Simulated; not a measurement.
**BiIO: the band gap up the ladder of functionals**

An exercise on one series of results from a longer session: the logs are not shown, and one member is left open.

Code: an electronic-structure code. PAW datasets, plane waves. The values are computed, spin-unpolarised, and not measurements.

## The structure to begin with

The cell was relaxed beforehand with r2SCAN+rVV10.

The symmetry is P4/nmm (No. 129, tetragonal); a = 3.991 Å, c = 9.233 Å in the conventional setting, 24.51 Å³ an atom. Near Bi stand 4 O at 2.34 Å and 4 I at 3.37 Å; near I stand 4 Bi at 3.37 Å and 4 O at 3.65 Å; near O stand 4 Bi at 2.34 Å.

The structure in full:

```
CELL_PARAMETERS angstrom
3.99085 0.00000 0.00000
0.00000 3.99085 0.00000
0.00000 0.00000 9.23276
ATOMIC_POSITIONS crystal
Bi 0.00000 0.50000 0.13192
Bi 0.50000 0.00000 0.86808
I 0.00000 0.50000 0.66874
I 0.50000 0.00000 0.33126
O 0.00000 0.00000 0.00000
O 0.50000 0.50000 0.00000
```

The first run:

input.yaml

```yaml
crystal:
  lattice:
    - [3.9908510191, 0.0, 0.0]
    - [0.0, 3.9908510191, 0.0]
    - [0.0, 0.0, 9.2327558078]
  atoms:
    - { symbol: Bi, position: [0.0, 0.5, 0.131922976] }
    - { symbol: Bi, position: [0.5, 0.0, 0.868077024] }
    - { symbol: I, position: [0.0, 0.5, 0.668742928] }
    - { symbol: I, position: [0.5, 0.0, 0.331257072] }
    - { symbol: O, position: [0.0, 0.0, 0.0] }
    - { symbol: O, position: [0.5, 0.5, 0.0] }
kpoints:
  mp_grid: { grid: [6, 6, 4] }
  band_path:
    path:
      - [[0.0, 0.0, 0.0], [-8.643917401786e-52, 0.5, 0.0], [0.5, 0.5, 0.0], [0.0, 0.0, 0.0], [0.0, 0.0, 0.5], [-8.643917401786e-52, 0.5, 0.5], [0.5, 0.5, 0.5], [0.0, 0.0, 0.5]]
      - [[-8.643917401786e-52, 0.5, 0.0], [-8.643917401786e-52, 0.5, 0.5]]
      - [[0.5, 0.5, 0.0], [0.5, 0.5, 0.5]]
    npoints: 10
hamiltonian:
  xc: pbe
scf:
  occupations: { method: fermi_dirac, width: 0.02 }
  n_extra_bands: 5
output:
  forces: true
  stress: true
  eigenvalues: true
```

Launch:

```sh
$ dft run input.yaml --threads 2 --pin off --max-ram 29491MiB --backend cpu --events-out ev --progress --plain --runs-dir out
```

Steps of the session up to this table: PBE bands along the symmetry lines; r2SCAN; HSE06; Single point with PBE+SOC; PBE0 at the same geometry; LDA; DDH-PBE0; Hartree-Fock at the same geometry.

One of the session's tables, all rows but one given; the rest of the session is left out.

| level | gap (eV) |
| --- | --- |
| PBE | 1.57 |
| r2SCAN | 1.93 |
| HSE06 | 2.33 |
| PBE+SOC | 1.18 |
| PBE0 | 3.00 |
| LDA | 1.41 |
| DDH-PBE0 | ? |
| Hartree-Fock | 8.06 |

Estimate the missing values for DDH-PBE0.

As computed: gap (eV): 2.29. In the column «gap (eV)» it lies between r2SCAN (1.93) and HSE06 (2.33).

Meshes: PBE 6×6×4, r2SCAN 6×6×4, HSE06 4×4×2, PBE+SOC 6×6×4, PBE0 4×4×2, LDA 6×6×4, DDH-PBE0 4×4×2, Hartree-Fock 4×4×2

Caveats from the session: Warnings in the runs' records: stress scf threshold loose, stress exchange threshold loose.

Cost: 8 timed runs behind this (inputs of 6 atoms) took 6.7 s to 3.3 min of wall time each (median 53 s), on 2 threads of AMD EPYC 7R13 (Zen 3), plus one NVIDIA H100 GPU for 5 of the runs. Among them: LDA single point, 6.7 s on 2 threads; PBE band structure, 12 s on 2 threads; r2SCAN single point, 14 s on 2 threads; PBE0 single point, 84 s on one NVIDIA H100 GPU, with 2 threads; HSE06 single point, 1.7 min on one NVIDIA H100 GPU, with 2 threads. The times give a sense of scale, and aren't a controlled comparison. The hosts were shared, and the program was a development build.
